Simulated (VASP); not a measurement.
# Mo (Im-3m) in VASP: notebook, part 2 of 2

VASP 6.6.1. Earlier steps stand in the parts before.

## 3. Relaxation of cell and atoms, PBEsol+U (cell strained at random at fixed volume)

The input, INCAR:

```
SYSTEM = Mo
  PREC = Accurate
  ENCUT = 580
  EDIFF = 1E-6
  ISMEAR = -1
  SIGMA = 0.02
  LREAL = .FALSE.
  LASPH = .TRUE.
  NELM = 100
  ALGO = Damped
  ISIF = 3
  LWAVE = .FALSE.
  LCHARG = .FALSE.
  LMAXMIX = 4
  LDAU = .TRUE.
  LDAUTYPE = 1
  LDAUL = 2
  LDAUU = 1
  LDAUJ = 1
  LDAUPRINT = 1
  GGA = PS
  IBRION = 2
  NSW = 40
  EDIFFG = -0.01
  TIME = 0.1
```

The input, KPOINTS:

```
Automatic mesh
0
G
  12 12 12
  0 0 0
```

The input, POSCAR:

```
Mo
1.0
   -1.5658860000      1.5583940000      1.5607740000
    1.5866120000     -1.5602270000      1.5833320000
    1.6101880000      1.6045290000     -1.5626070000
Mo
1
Direct
   -0.0843240000      0.0407620000     -0.0021940000
```

Potentials or basis: VASP PAW PBE potentials, release 64 (Mo).

Launch:

```
cat potpaw_PBE.64/Mo/POTCAR > POTCAR
mpirun -np 1 vasp_std > vasp.out
```

Results (log left out):

- Free energy: -11.8223 eV
- Relaxed volume: 15.19 Å³/atom
- Relaxed cell: a = 2.701 Å, b = 2.702 Å, c = 2.703 Å, α = 109.47°, β = 109.46°, γ = 109.45°
- Space group after relaxing (to 0.05 Å): Im-3m (No. 229)
- Energy gained by relaxing: 34.3 meV/atom
- Ionic steps: 19
- Pressure after relaxing: 0.0 GPa
- Band gap on the k mesh: none (metal or under the smearing width)

Stress tensor (GPa, compression positive):
```
 0.01 -0.09 -0.06
-0.09  0.04  0.04
-0.06  0.04  0.07
```

The path:
```csv
step,energy change (eV),largest force (eV/Å),pressure (GPa),volume (Å³)
1,0.0000,0.0000,-11.65,15.89
2,0.2184,0.0000,49.43,13.37
3,-0.0306,0.0000,0.00,15.20
4,-0.0307,0.0000,0.66,15.16
5,-0.0307,0.0000,0.97,15.15
6,-0.0340,0.0000,0.14,15.19
7,-0.0341,0.0000,0.26,15.18
8,-0.0341,0.0000,0.33,15.18
9,-0.0341,0.0000,0.31,15.18
10,-0.0341,0.0000,0.29,15.18
11,-0.0342,0.0000,-0.67,15.23
12,-0.0343,0.0000,-0.37,15.21
13,-0.0343,0.0000,-0.24,15.21
14,-0.0343,0.0000,-0.29,15.21
15,-0.0343,0.0000,0.33,15.17
16,-0.0343,0.0000,0.11,15.19
17,-0.0343,0.0000,-0.09,15.19
18,-0.0343,0.0000,0.07,15.19
19,-0.0343,0.0000,0.04,15.19
```

Final structure:
```
Mo
1.0
    -1.55920    1.55917    1.55934
     1.56004   -1.55969    1.56082
     1.56055    1.56119   -1.55987
Mo
1
Direct
  0.91568 0.04076 0.99781
```

Levels at points of the mesh, in eV from the Fermi level:
```
           k point  band 1  band 2  band 3  band 4  band 5  band 6  band 7
(0.00, 0.00, 0.00)   -7.31   -1.40   -1.38   -1.38    1.72    1.73   16.56
(0.50, 0.00, 0.00)   -5.47   -3.50    1.77    1.77    2.42    4.99   12.12
(0.00, 0.50, 0.00)   -5.47   -3.51    1.76    1.78    2.42    4.98   12.11
(0.50, 0.50, 0.00)   -5.47   -3.50    1.77    1.77    2.41    4.99   12.12
(0.00, 0.00, 0.50)   -5.47   -3.51    1.76    1.78    2.42    4.98   12.10
(0.50, 0.00, 0.50)   -5.47   -3.50    1.77    1.77    2.41    4.99   12.12
(0.00, 0.50, 0.50)   -5.47   -3.51    1.76    1.78    2.42    4.98   12.11
(0.50, 0.50, 0.50)   -5.63   -5.63    4.18    4.18    4.20    9.66    9.67
```

Eigenvalues of the final occupation matrices:
```tsv
site	spin	trace	eigenvalues
site 1 d	1	2.21	0.35 0.35 0.50 0.50 0.50
site 1 d	2	2.21	0.35 0.35 0.50 0.50 0.50
```

Caveat: the PAW data sets were made with another functional, which shifts forces and pressure a little; U without spin polarisation on a metal has little footing; the U is typed as a test and isn't derived for this compound.

## 4. Single point, PBEsol+D3

The input, run.py:

```python
from ase.calculators.vasp import Vasp
from ase.dft.bandgap import bandgap
from ase.io import read

atoms = read('Mo.cif', primitive_cell=True, subtrans_included=False)
calc = Vasp(
    directory='calc',
    xc='pbesol',
    pp='PBE',
    setups='recommended',
    prec='Accurate',
    encut=520,
    ediff=1e-07,
    ismear=-1,
    sigma=0.1,
    lreal='Auto',
    lasph=True,
    nelm=60,
    algo='Normal',
    isif=2,
    lwave=False,
    lcharg=False,
    ivdw=11,
    kspacing=0.2,
)
atoms.calc = calc

print('energy (eV):', atoms.get_potential_energy())
print('free energy (eV):', atoms.get_potential_energy(force_consistent=True))
print('forces (eV/A):')
print(atoms.get_forces())
print('stress (eV/A^3, Voigt):', atoms.get_stress())
print('Fermi level (eV):', calc.get_fermi_level())
gap, top, bottom = bandgap(calc)
print('band gap (eV):', gap, 'from (spin, k, band)', top, 'to', bottom)
```

The input, Mo.cif:

```cif
data_Mo
_cell_length_a 3.16761794
_cell_length_b 3.16761794
_cell_length_c 3.16761794
_cell_angle_alpha 90.00000000
_cell_angle_beta 90.00000000
_cell_angle_gamma 90.00000000
_space_group_name_H-M_alt 'Im-3m'
_space_group_name_Hall '-I 4 2 3'
_space_group_IT_number 229
loop_
_space_group_symop_operation_xyz
'x,y,z'
'-x,-y,-z'
'-y,x,z'
'y,-x,-z'
'-x,-y,z'
'x,y,-z'
'y,-x,z'
'-y,x,-z'
'x,-y,-z'
'-x,y,z'
'-y,-x,-z'
'y,x,z'
'-x,y,-z'
'x,-y,z'
'y,x,-z'
'-y,-x,z'
'z,x,y'
'-z,-x,-y'
'z,-y,x'
'-z,y,-x'
'z,-x,-y'
'-z,x,y'
'z,y,-x'
'-z,-y,x'
'-z,x,-y'
'z,-x,y'
'-z,-y,-x'
'z,y,x'
'-z,-x,y'
'z,x,-y'
'-z,y,x'
'z,-y,-x'
'y,z,x'
'-y,-z,-x'
'x,z,-y'
'-x,-z,y'
'-y,z,-x'
'y,-z,x'
'-x,z,y'
'x,-z,-y'
'-y,-z,x'
'y,z,-x'
'-x,-z,-y'
'x,z,y'
'y,-z,-x'
'-y,z,x'
'x,-z,y'
'-x,z,-y'
'x+1/2,y+1/2,z+1/2'
'-x+1/2,-y+1/2,-z+1/2'
'-y+1/2,x+1/2,z+1/2'
'y+1/2,-x+1/2,-z+1/2'
'-x+1/2,-y+1/2,z+1/2'
'x+1/2,y+1/2,-z+1/2'
'y+1/2,-x+1/2,z+1/2'
'-y+1/2,x+1/2,-z+1/2'
'x+1/2,-y+1/2,-z+1/2'
'-x+1/2,y+1/2,z+1/2'
'-y+1/2,-x+1/2,-z+1/2'
'y+1/2,x+1/2,z+1/2'
'-x+1/2,y+1/2,-z+1/2'
'x+1/2,-y+1/2,z+1/2'
'y+1/2,x+1/2,-z+1/2'
'-y+1/2,-x+1/2,z+1/2'
'z+1/2,x+1/2,y+1/2'
'-z+1/2,-x+1/2,-y+1/2'
'z+1/2,-y+1/2,x+1/2'
'-z+1/2,y+1/2,-x+1/2'
'z+1/2,-x+1/2,-y+1/2'
'-z+1/2,x+1/2,y+1/2'
'z+1/2,y+1/2,-x+1/2'
'-z+1/2,-y+1/2,x+1/2'
'-z+1/2,x+1/2,-y+1/2'
'z+1/2,-x+1/2,y+1/2'
'-z+1/2,-y+1/2,-x+1/2'
'z+1/2,y+1/2,x+1/2'
'-z+1/2,-x+1/2,y+1/2'
'z+1/2,x+1/2,-y+1/2'
'-z+1/2,y+1/2,x+1/2'
'z+1/2,-y+1/2,-x+1/2'
'y+1/2,z+1/2,x+1/2'
'-y+1/2,-z+1/2,-x+1/2'
'x+1/2,z+1/2,-y+1/2'
'-x+1/2,-z+1/2,y+1/2'
'-y+1/2,z+1/2,-x+1/2'
'y+1/2,-z+1/2,x+1/2'
'-x+1/2,z+1/2,y+1/2'
'x+1/2,-z+1/2,-y+1/2'
'-y+1/2,-z+1/2,x+1/2'
'y+1/2,z+1/2,-x+1/2'
'-x+1/2,-z+1/2,-y+1/2'
'x+1/2,z+1/2,y+1/2'
'y+1/2,-z+1/2,-x+1/2'
'-y+1/2,z+1/2,x+1/2'
'x+1/2,-z+1/2,y+1/2'
'-x+1/2,z+1/2,-y+1/2'
loop_
_atom_site_label
_atom_site_type_symbol
_atom_site_symmetry_multiplicity
_atom_site_Wyckoff_symbol
_atom_site_fract_x
_atom_site_fract_y
_atom_site_fract_z
_atom_site_occupancy
Mo1 Mo 2 a 0.0000000000 0.0000000000 0.0000000000 1
```

Potentials or basis: VASP PAW PBE potentials, release 64 (Mo_sv).

Launch:

```
python run.py
```

Results (log left out):

* Free energy: -12.1812 eV
* Pressure: -14.5 GPa
* Band gap on the k mesh: none (metal or under the smearing width)
* Dispersion energy per atom: -0.409 eV

Levels at points of the mesh, in eV from the Fermi level:
```tsv
k point	band 5	band 6	band 7	band 8	band 9	band 10
(0.00, 0.00, 0.00)	-7.19	-1.29	-1.29	-1.29	1.66	1.66
```

Caveat: the PAW data sets were made with another functional, which shifts forces and pressure a little; pairwise dispersion overbinds metals, which lowers pressure and volume.

## 5. Summary

```tsv
task	level	potentials or basis	spin	U	cell	k mesh	cutoff (eV)	smearing	LDAUTYPE	hund's J	k-point spacing	other keys	gap on the mesh (eV)	pressure (GPa)	relaxed volume (Å³/atom)
relaxation of cell and atoms	PBEsol+rVV10	VASP PAW PBE potentials, release 64 (Mo_sv)	SOC, no magnetisation	-	relaxed	9 × 9 × 9	600	methfessel-paxton 0.2 eV	-	-	-	-	-	-0.1	15.30
relaxation of cell and atoms	PBEsol+U	VASP PAW PBE potentials, release 64 (Mo)	off	Mo d U = 1 eV, J = 1.0 eV	relaxed from: cell strained at random at fixed volume	12 × 12 × 12	580	fermi-dirac 0.02 eV	1	1	-	ALGO = Damped; TIME = 0.1; ISMEAR = -1; SIGMA = 0.02	none	0.0	15.19
single point	PBEsol+D3	VASP PAW PBE potentials, release 64 (Mo_sv)	off	-	as given	-	520	fermi-dirac 0.1 eV	-	-	0.2	KSPACING = 0.2; LREAL = Auto; ALGO = Normal	none	-14.5	-
```

Caveats: the PAW data sets were made with another functional, which shifts forces and pressure a little; U without spin polarisation on a metal has little footing (some runs); the U is typed as a test and isn't derived for this compound (some runs); pairwise dispersion overbinds metals, which lowers pressure and volume (some runs).

Absolute energies hang on the potentials; compare differences alone.
